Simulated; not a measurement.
# ScF3: one contact scaled

One table from this session's results is given with a row withheld; the runs are named, their logs left out.

Method: DFT r²SCAN, with the methods named in each step.

1 further run of the same task is left out (it didn't finish).

**Starting point**

It takes space group R32 (No. 155, trigonal). Conventional cell: a = 5.714 Å, b = 5.714 Å, c = 6.993 Å, α = 90.00°, β = 90.00°, γ = 120.00°. Sc (site symmetry 32) has 6 F at 2.02 Å as nearest neighbours. F (site symmetry 2) has 2 Sc at 2.02 Å as nearest neighbours.

Structure file:

```cif
data_structure
_symmetry_space_group_name_H-M 'R32:H'
_symmetry_Int_Tables_number 155
_cell_length_a 5.7137
_cell_length_b 5.7137
_cell_length_c 6.9934
_cell_angle_alpha 90.000
_cell_angle_beta 90.000
_cell_angle_gamma 120.000
_cell_volume 197.72
loop_
_atom_site_label
_atom_site_type_symbol
_atom_site_symmetry_multiplicity
_atom_site_Wyckoff_symbol
_atom_site_fract_x
_atom_site_fract_y
_atom_site_fract_z
_atom_site_occupancy
Sc1 Sc 3 a 0.00000 0.00000 0.00000 1
F1 F 9 e 0.00000 0.50193 0.50000 1
```

The file gives the conventional cell by its symmetry; the runs use the cell typed in the input.

Atoms are numbered in the order of the input: Sc1, F2, F3, F4.

Set-up of the first run:

input.yaml reads:

```yaml
crystal:
  lattice:
    - [2.8568377683, 1.6493960546, 2.3311475933]
    - [-2.8568377683, 1.6493960546, 2.3311475933]
    - [0.0, -3.2987921091, 2.3311475933]
  atoms:
    - { symbol: Sc, position: [0.0, 0.0, 0.0] }
    - { symbol: F, position: [0.5, 0.00193025, 0.99806975] }
    - { symbol: F, position: [0.00193025, 0.99806975, 0.5] }
    - { symbol: F, position: [0.99806975, 0.5, 0.00193025] }
kpoints:
  mp_grid: { grid: [5, 5, 5] }
scf:
  occupations: { method: fermi_dirac, width: 0.03 }
hamiltonian:
  xc: r2scan
  pseudopotentials: { kind: paw }
output:
  forces: true
  stress: true
  eigenvalues: true
  efg: { contact_densities: true }
  populations: true
  write_density: true
  write_potential: true
  elf: true
  volumetric_format: npy
```

On the command line:

```bash
$ dft run input.yaml --threads 1 --pin off --max-ram 3072MiB --backend cpu --events-out ev --progress --plain --runs-dir out
```

Steps of the session up to this table: Shortest bond scaled by 1, PAW; Shortest bond scaled by 1.05, PAW; Shortest bond scaled by 0.85, PAW; Shortest bond scaled by 0.8, PAW; Shortest bond scaled by 0.62, PAW; Shortest bond scaled by 0.62, PAW (level accurate).

One table of the session follows, with a row left open; its other results are not shown here.

```
              method  length (Å)  F from the given length (eV/cell)  force along the bond (eV/Å)  pressure (GPa)  gap on the k mesh (eV)  largest force (eV/Å)
                 PAW       1.252                             12.324                       65.708           68.64                    7.31                65.809
                 PAW       1.616                                  ?                            ?               ?                       ?                     ?
                 PAW       1.717                              0.608                        5.271            6.35                    7.26                 5.420
                 PAW       2.020                              0.000                        0.000           -0.65                    7.00                 0.014
                 PAW       2.121                              0.049                       -1.019            0.07                    7.05                 1.083
PAW (level accurate)       1.252                                  –                       58.166           61.18                    7.28                58.249
```

Estimate the missing values for PAW, 1.616.

**Answer.** F from the given length (eV/cell): 1.351; force along the bond (eV/Å): 9.822; pressure (GPa): 12.58; gap on the k mesh (eV): 7.43; largest force (eV/Å): 9.975.

Cost: 6 timed runs behind this (inputs of 4 atoms) took 9.6 to 97 s of wall time each (median 28 s), on one thread of Arm Neoverse V1. The hosts were shared, so the times are rough. The program was a development build.
